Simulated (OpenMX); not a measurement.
Runs of OpenMX 3.8.5 on AlP. Symmetry: F-43m, No. 216, cubic system. The conventional cell has a = 5.451 Å, b = 5.451 Å, c = 5.451 Å, α = 90.00°, β = 90.00°, γ = 90.00°. Around P (site symmetry -43m) lie 4 Al at 2.36 Å. Al (site symmetry -43m) has 4 P at 2.36 Å as nearest neighbours. 

```csv
task,potentials or basis,spin,cell,k mesh,k mesh for the Berry phase,optimiser,force threshold,max steps of the ions,other keys,gap on the mesh (eV),largest force (eV/Å)
Berry-phase polarisation,"OpenMX 2013 PBE set, P7.0-s2p2d1f1, Al7.0-s2p2d1, grid cutoff 650 Ry",off,as given,9 × 9 × 9,9 × 9 × 9,-,-,-,scf.energycutoff = 650,(a),-
relaxation of cell and atoms,"OpenMX 2013 PBE set, P7.0-s2p2d1, Al7.0-s2p1d1, grid cutoff 300 Ry","collinear, ferromagnetic start",relaxed from: volume scaled by 0.92,5 × 5 × 5,-,RFC5,3.0e-4 Ha/bohr,30,-,2.03,-
Berry-phase polarisation,"OpenMX 2013 PBE set, P7.0-s2p2d1f1, Al7.0-s2p2d1, grid cutoff 650 Ry",off,atom 2 moved by 0.02 Å along z,9 × 9 × 9,9 × 9 × 9,-,-,-,scf.energycutoff = 650,1.68,0.22
Berry-phase polarisation,"OpenMX 2013 PBE set, P7.0-s2p2d1f1, Al7.0-s2p2d1, grid cutoff 650 Ry",off,atom 2 moved by -0.02 Å along z,9 × 9 × 9,9 × 9 × 9,-,-,-,scf.energycutoff = 650,1.68,0.22
```

Alike in all rows: level PBE; smearing fermi-dirac 0.05 eV.

Fill in the values left out.

(a) 1.74.

Caveats: an odd mesh through Γ misses points on the zone boundary, where band edges often lie; the basis of atomic orbitals isn't converged, which shifts pressures, moduli and gaps.

Cost: 4 timed runs behind this (inputs of 2 atoms) took 86 s to 5.6 min of wall time each, on one thread of AMD EPYC 7B13 (Zen 3) or Arm Neoverse V1. For example: PBE cell relaxation, 5.6 min. Launch command of the longest: `openmx AlP.dat -nt 1 > AlP.std`. The hosts were shared with other jobs, which can slow a run.
